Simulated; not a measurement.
Input of a run:

Contents of input.yaml:

```yaml
crystal:
  lattice:
    - [1.5218139929, 0.8786197184, 4.9464700837]
    - [-1.5218139929, 0.8786197184, 4.9464700837]
    - [0.0, -1.7572394369, 4.9464700837]
  atoms:
    - { symbol: Zn, position: [0.5, 0.5, 0.5] }
    - { symbol: Mg, position: [0.0, 0.0, 0.0] }
    - { symbol: O, position: [0.747087, 0.747087, 0.747087] }
    - { symbol: O, position: [0.252913, 0.252913, 0.252913] }
kpoints:
  mp_grid: { grid: [10, 10, 10] }
scf:
  occupations: { method: fermi_dirac, width: 0.05 }
hamiltonian:
  xc: pbe
  pseudopotentials: { kind: all_electron, lapw: { basis_error: 0.001 } }
output:
  forces: true
  stress: true
  eigenvalues: true
  populations: true
```

Potentials or basis: all-electron LAPW, scalar-relativistic.

Run with:

```console
$ dft run input.yaml --threads 2 --pin off --max-ram 6144MiB --backend cpu --events-out ev --progress --plain --runs-dir out
```

**Question.** What does it give for the Loewdin charges?

**Answer.** Zn +1.38; Mg +1.52; O -1.28 e.

**Question.** Estimate the pressure.

**Answer.** -0.6 GPa.

Forces in eV/Å, atoms in the order of the input:
```
Zn   0.000  0.000  0.000
Mg   0.000  0.000  0.000
O    0.000  0.000  0.090
O    0.000  0.000 -0.090
```

Time and hardware: the PBE single point behind this (4 atoms in its input) took 33 s of wall time on 2 threads of AMD EPYC 7R43 (Zen 3), with a peak memory of 0.8 GiB. The host was shared, so the time is rough. The program was a development build.
